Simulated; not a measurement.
# W₃N₄ as a strained film

Theory: DFT PBEsol, scalar-relativistic, plane waves, PAW. Run with 420 eV cutoff, 8×8×8 k-mesh, Gaussian smearing of 0.10 eV, no spin polarisation.

Starting point, cell and atoms relaxed:

```
CELL_PARAMETERS angstrom
4.17987 0.00000 0.00000
0.00000 4.17987 0.00000
0.00000 0.00000 4.17987
ATOMIC_POSITIONS crystal
W 0.50000 0.50000 0.00000
W 0.00000 0.50000 0.50000
W 0.50000 0.00000 0.50000
N 0.50000 0.50000 0.50000
N 0.50000 0.00000 0.00000
N 0.00000 0.50000 0.00000
N 0.00000 0.00000 0.50000
```

The a-b plane is strained alike in both directions, as on a substrate, while c and the atoms relax within the symmetry that the strain leaves. Stress is positive in compression; energies are free energies at the smearing used, per atom. In a metal the modulus and the response of c depend on the k mesh and the smearing, and in simple metals such as Al they can be off by tens of per cent.

Spin–orbit coupling is left out, which can shift energies with elements as heavy as these.

| strain (%) | c (Å) | σ in plane (GPa) | ΔE (meV/atom) |
| --- | --- | --- | --- |
| -2.0 | 4.2283 | 18.45 | 22.62 |
| -1.0 | 4.2044 | 8.51 | 5.34 |
| +0.0 | 4.1799 | 0.00 | 0.00 |
| +1.0 | 4.1567 | -7.53 | 4.96 |
| +2.0 | 4.1390 | -14.67 | 19.56 |

Q: Get the biaxial modulus twice, from the stresses and from the energies of the innermost pair.

A: From stress: M = −Δσ/Δε = (8.51 − (-7.53)) / 0.020 = 802 GPa. Two in-plane directions each store σε/2, so the energy density is Mε²: M = (mean ΔE)/(V ε²) = 5.15 meV / (10.433 Å³ × 0.010²) × 0.16022 GPa Å³/meV = 791 GPa. The two agree.

Q: How well does Mε², with M from the stresses, predict the outermost points?

A: 20.9 meV predicted against 22.6 computed at -2.0 %; 20.9 meV predicted against 19.6 computed at +2.0 %. Compression costs more than stretching, the usual sign of bonds that stiffen as they shorten.

Q: How does c respond, and up to what thickness can a film with 1 % or 2 % misfit stay coherent on a thick substrate?

A: c answers with ε_c = −0.57 ε. In an isotropic solid that ratio is 2ν/(1 − ν), so ν = r/(2 + r) = 0.22. A film of thickness h stores Mε²h per area, 80.2 mJ/m² per nm at 1 %. The Matthews–Blakeslee balance for pure edge misfit dislocations, h = b/(8πf(1 + ν)) × (ln(h/b) + 1), with b taken as the in-plane vector a = 4.18 Å, solved by iteration, gives 4.6 nm at f = 1 % and 1.6 nm at 2 %. This is an isotropic estimate in which the moduli cancel; the real Burgers vector, glide system, anisotropy and slow kinetics can shift it by a factor of a few, mostly upward.

Wall time of the runs with 7 atoms in the input, where recorded: PBEsol single point, 2.7 s; PBEsol cell relaxation (4 runs), 19 to 29 s each. They ran on 2 threads of Arm Neoverse V2. Launch command: `dft run input.yaml --threads 2 --pin off --max-ram 5120MiB --backend cpu --events-out ev --progress --plain --runs-dir out`. This isn't a like-for-like benchmark. The hosts were shared, and the program was a development build.
